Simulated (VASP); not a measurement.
# Settings for Be₂C: energy difference of two geometries

Be₂C, Fm-3m (no. 225), 3 atoms in the cell. PBE, energy difference of two geometries; PAW potentials C, Be (PBE set). VASP 6.6.1.

Wanted: energy difference within 0.5 meV/atom.

What the run is for: energy difference; Accuracy asked: standard; Second geometry: volume scaled by 0.94.

The series start from Plane-wave cutoff (eV): 520; k-point mesh: 9 × 9 × 9; Precision mode (PREC): Accurate; Electronic threshold (eV): 1e-6; Aspherical gradient terms in the spheres (LASPH): yes; Electronic algorithm: ALGO=Normal. Each series keeps the choices made before it, and each single choice may use up half of a tolerance. Times cover all steps of a run.

## Plane-wave cutoff (eV)

| Plane-wave cutoff (eV) | Energy difference (meV/atom) | Time (s) |
|---|---|---|
| 320 | 17.07 | 4.5 |
| 400 | 17.08 | 4.8 |
| 460 | 17.43 | 5.4 |
| 520 | 17.36 | 5.2 |
| 600 | 17.29 | 5.4 |
| 700 | 17.23 | 9.5 |
| 840 (reference) | 17.15 | 11 |

Chosen: 520, the loosest value from which every tighter one stays within half of the tolerance.

## k-point mesh

| k-point mesh | Energy difference (meV/atom) | Time (s) |
|---|---|---|
| 3 × 3 × 3 | 20.45 | 2.8 |
| 4 × 4 × 4 | 17.51 | 3.6 |
| 5 × 5 × 5 | 17.31 | 3.3 |
| 6 × 6 × 6 | 17.31 | 3.7 |
| 7 × 7 × 7 | 17.34 | 4.4 |
| 9 × 9 × 9 | 17.36 | 5.2 |
| 11 × 11 × 11 | 17.36 | 7.1 |
| 14 × 14 × 14 | 17.36 | 11 |
| 17 × 17 × 17 (reference) | 17.36 | 16 |

Chosen: 4 × 4 × 4.

## Precision mode (PREC)

| Precision mode (PREC) | Energy difference (meV/atom) | Time (s) |
|---|---|---|
| Low | 17.45 | 2.6 |
| Normal | 17.51 | 3.1 |
| Accurate (reference) | 17.51 | 3.6 |

Chosen: Low.

## Electronic threshold (eV)

| Electronic threshold (eV) | Energy difference (meV/atom) | Time (s) |
|---|---|---|
| 0.001 | 17.45 | 2.1 |
| 0.0001 | 17.45 | 2.1 |
| 1e-5 | 17.45 | 2.5 |
| 1e-6 | 17.45 | 2.6 |
| 1e-7 | 17.45 | 2.4 |
| 1e-8 (reference) | 17.45 | 2.5 |

Chosen: 0.001.

## Aspherical gradient terms in the spheres (LASPH)

| Aspherical gradient terms in the spheres (LASPH) | Energy difference (meV/atom) | Time (s) |
|---|---|---|
| yes | 17.45 | 2.1 |
| no | 17.45 | 1.5 |

Chosen: yes; no other choice that stays within half of the tolerance saves 30 % of the time.

## Electronic algorithm

| Electronic algorithm | Energy difference (meV/atom) | Time (s) |
|---|---|---|
| ALGO=Normal | 17.45 | 2.1 |
| ALGO=Fast | 17.45 | 2.2 |
| ALGO=VeryFast | 17.45 | 2.5 |
| ALGO=All ISEARCH=1 | 17.45 | 2.7 |
| ALGO=All ISEARCH=0 | 17.45 | 2.5 |
| ALGO=Damped TIME=0.4 | 17.45 | 2.7 |
| ALGO=Damped TIME=0.1 | 17.21 | 2.4 |
| ALGO=Old Fast | 17.46 | 2.3 |

Chosen: ALGO=Normal.

## All choices together

| Input | Energy difference (meV/atom) | Time (s) |
|---|---|---|
| the program's defaults (naive) | 16.87 | 1.6 |
| chosen settings | 17.45 | 2.1 |
| reference settings throughout | 17.15 | 44 |

The tolerance is met.

## The input

INCAR:
```
GGA = PE
ISMEAR = 0
SIGMA = 0.03
LWAVE = F
LCHARG = F
ISIF = 2
PREC = Low
LASPH = T
LREAL = F
ALGO = Normal
EDIFF = 0.001
NELM = 120
GGA_COMPAT = F
ENCUT = 520
EFERMI = MIDGAP
```

KPOINTS:
```
Automatic mesh
0
Gamma
  4 4 4
  0 0 0
```

POSCAR.step1:
```
Be2C
1.0
    0.0000000000      2.1650000000      2.1650000000
    2.1650000000      0.0000000000      2.1650000000
    2.1650000000      2.1650000000      0.0000000000
C Be
1 2
Direct
    0.0000000000      0.0000000000      0.0000000000
    0.7500000000      0.7500000000      0.7500000000
    0.2500000000      0.2500000000      0.2500000000
```

POSCAR.step2:
```
Be2C
1.0
    0.0000000000      2.1208039254      2.1208039254
    2.1208039254      0.0000000000      2.1208039254
    2.1208039254      2.1208039254      0.0000000000
C Be
1 2
Direct
    0.0000000000      0.0000000000      0.0000000000
    0.7500000000      0.7500000000      0.7500000000
    0.2500000000      0.2500000000      0.2500000000
```

Commands (each step's output is kept before the next begins):
```
cat potpaw_PBE.64/C/POTCAR potpaw_PBE.64/Be/POTCAR > POTCAR
cp POSCAR.step1 POSCAR
mpirun -np 1 vasp_std > vasp.out
cp POSCAR.step2 POSCAR
mpirun -np 1 vasp_std > vasp.out
```

The naive input happens to agree within the tolerance here, in 1.6 s.

The chosen input took VASP 6.6.1 2.1 s on 1 core (Intel Xeon 6975P-C (Granite Rapids)), a shared host.

## An input that fails: too few electronic steps

The electronic loop stops at its limit of 6 steps.

Changes against the starting input:
```
- NELM = 120
+ NELM = 6
```
